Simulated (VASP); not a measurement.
# Settings for NiO: equation of state

NiO, Fm-3m (no. 225), 2 atoms in the cell. R2SCAN, DFT+U; PAW potentials Ni, O (PBE set). VASP 6.6.1.

Wanted: equilibrium volume within 1 %; bulk modulus within 5 %.

Caution: the series after EDIFF ran at its loose choice, so their scatter is partly unfinished convergence.

The series start from Plane-wave cutoff (eV): 520; k-point mesh: 9 × 9 × 9; Volumes: 5 from 0.92 to 1.08; Precision mode (PREC): Accurate; Electronic threshold (eV): 1e-6; Aspherical gradient terms in the spheres (LASPH): yes; Start of each volume: each volume from scratch. Each series keeps the choices made before it, and each single choice may use up half of a tolerance. Times cover all steps of a run.

## Plane-wave cutoff (eV)

| Plane-wave cutoff (eV) | Equilibrium volume (Å³/atom) | Bulk modulus (GPa) |
|---|---|---|
| 320 | 9.141 | 192.9 |
| 400 | 9.12 | 209.3 |
| 460 | 9.133 | 211.7 |
| 520 | 9.129 | 211.6 |
| 600 | 9.128 | 211.8 |
| 700 | 9.12 | 210.7 |
| 840 (reference) | 9.12 | 210.7 |

Chosen: 400, the loosest value from which every tighter one stays within half of the tolerance.

## k-point mesh

| k-point mesh | Equilibrium volume (Å³/atom) | Bulk modulus (GPa) | Time (s) |
|---|---|---|---|
| 3 × 3 × 3 | 9.106 | 225.2 | 39 |
| 4 × 4 × 4 | 9.172 | 218.5 | 50 |
| 5 × 5 × 5 | 9.125 | 211.9 | 64 |
| 6 × 6 × 6 | 9.105 | 209.4 | 63 |
| 7 × 7 × 7 | 9.115 | 207.3 | 66 |
| 9 × 9 × 9 | 9.12 | 209.3 | 74 |
| 11 × 11 × 11 | 9.125 | 211.4 | 90 |
| 14 × 14 × 14 (reference) | 9.116 | 209.2 | 132 |

Chosen: 5 × 5 × 5.

## Volumes

| Volumes | Equilibrium volume (Å³/atom) | Bulk modulus (GPa) | Time (s) |
|---|---|---|---|
| 5 from 0.88 to 1.12 | 9.112 | 216.5 | 57 |
| 5 from 0.92 to 1.08 | 9.125 | 211.9 | 64 |
| 7 from 0.91 to 1.09 (reference) | 9.118 | 210.2 | 89 |

Chosen: 5 from 0.92 to 1.08.

## Precision mode (PREC)

| Precision mode (PREC) | Equilibrium volume (Å³/atom) | Bulk modulus (GPa) | Time (s) |
|---|---|---|---|
| SingleN | 9.439 | 343.4 | 45 |
| Normal | 9.134 | 215.5 | 46 |
| Accurate (reference) | 9.125 | 211.9 | 64 |

Chosen: Normal.

## Electronic threshold (eV)

| Electronic threshold (eV) | Equilibrium volume (Å³/atom) | Bulk modulus (GPa) |
|---|---|---|
| 0.001 | 9.133 | 215.5 |
| 0.0001 | 9.133 | 215.5 |
| 1e-5 | 9.133 | 215.5 |
| 1e-6 | 9.134 | 215.5 |
| 1e-7 (reference) | 9.134 | 215.5 |

Chosen: 0.001.

## Aspherical gradient terms in the spheres (LASPH)

| Aspherical gradient terms in the spheres (LASPH) | Equilibrium volume (Å³/atom) | Bulk modulus (GPa) | Time (s) |
|---|---|---|---|
| no | 9.005 | 216.2 | 11 |
| yes (reference) | 9.133 | 215.5 | 29 |

Chosen: yes; the one before it in the list is off by more than half of the tolerance.

## Start of each volume

| Start of each volume | Equilibrium volume (Å³/atom) | Bulk modulus (GPa) | Time (s) |
|---|---|---|---|
| each volume from scratch | 9.133 | 215.5 | 29 |
| orbitals of the volume before (WAVECAR) | 9.133 | 215.8 | 23 |

Chosen: orbitals of the volume before (WAVECAR); it saves 5.9 s of 29.

## All choices together

| Input | Equilibrium volume (Å³/atom) | Bulk modulus (GPa) | Time (s) |
|---|---|---|---|
| the program's defaults (naive) | 8.984 | 221.6 | 11 |
| chosen settings | 9.133 | 215.8 | 23 |
| reference settings throughout | 9.12 | 210.8 | 481 |

The tolerance is met.

The naive input against the chosen one: 6 × 6 × 6 k points instead of 5 × 5 × 5; ISMEAR left to the program instead of 0; SIGMA left to the program instead of 0.03; PREC left to the program instead of Normal; LASPH left to the program instead of yes; LREAL left to the program instead of no; ALGO left to the program instead of Normal; EDIFF left to the program instead of 0.001; NELM left to the program instead of 200.

## The input

INCAR:
```
METAGGA = R2SCAN
ISPIN = 2
MAGMOM = 1 0
LORBIT = 11
LDAU = True
LDAUTYPE = 2
LDAUL = 2 -1
LDAUU = 3 0
LDAUJ = 0 0
ISMEAR = 0
SIGMA = 0.03
LWAVE = True
LCHARG = False
ISIF = 2
NSW = 0
PREC = Normal
LASPH = True
LREAL = False
ALGO = Normal
EDIFF = 0.001
NELM = 200
GGA_COMPAT = False
ENCUT = 400
EFERMI = MIDGAP
LMAXMIX = 4
LMIXTAU = True
KPAR = 8
```

KPOINTS:
```
Automatic mesh
0
Gamma
  5 5 5
  0 0 0
```

POSCAR.step1:
```
NiO
1.0
    0.0000000000      2.0287246290      2.0287246290
    2.0287246290      0.0000000000      2.0287246290
    2.0287246290      2.0287246290      0.0000000000
Ni O
1 1
Direct
    0.0000000000      0.0000000000      0.0000000000
    0.5000000000      0.5000000000      0.5000000000
```

POSCAR.step2:
```
NiO
1.0
    0.0000000000      2.0577103256      2.0577103256
    2.0577103256      0.0000000000      2.0577103256
    2.0577103256      2.0577103256      0.0000000000
Ni O
1 1
Direct
    0.0000000000      0.0000000000      0.0000000000
    0.5000000000      0.5000000000      0.5000000000
```

POSCAR.step3:
```
NiO
1.0
    0.0000000000      2.0859016414      2.0859016414
    2.0859016414      0.0000000000      2.0859016414
    2.0859016414      2.0859016414      0.0000000000
Ni O
1 1
Direct
    0.0000000000      0.0000000000      0.0000000000
    0.5000000000      0.5000000000      0.5000000000
```

POSCAR.step4:
```
NiO
1.0
    0.0000000000      2.1133508634      2.1133508634
    2.1133508634      0.0000000000      2.1133508634
    2.1133508634      2.1133508634      0.0000000000
Ni O
1 1
Direct
    0.0000000000      0.0000000000      0.0000000000
    0.5000000000      0.5000000000      0.5000000000
```

POSCAR.step5:
```
NiO
1.0
    0.0000000000      2.1401049804      2.1401049804
    2.1401049804      0.0000000000      2.1401049804
    2.1401049804      2.1401049804      0.0000000000
Ni O
1 1
Direct
    0.0000000000      0.0000000000      0.0000000000
    0.5000000000      0.5000000000      0.5000000000
```

Commands (each step's output is kept before the next begins):
```
cat potpaw_PBE.64/Ni/POTCAR potpaw_PBE.64/O/POTCAR > POTCAR
cp POSCAR.step1 POSCAR
mpirun -np 8 vasp_std > vasp.out
cp POSCAR.step2 POSCAR
mpirun -np 8 vasp_std > vasp.out
cp POSCAR.step3 POSCAR
mpirun -np 8 vasp_std > vasp.out
cp POSCAR.step4 POSCAR
mpirun -np 8 vasp_std > vasp.out
cp POSCAR.step5 POSCAR
mpirun -np 8 vasp_std > vasp.out
```

Limits: one Ni atom in the cell forces ferromagnetic order, where such compounds are often antiferromagnetic.

The chosen input took VASP 6.6.1 23 s on 8 cores (Intel Xeon Platinum 8259CL @ 2.50GHz (Skylake/Cascade Lake)), a shared host.
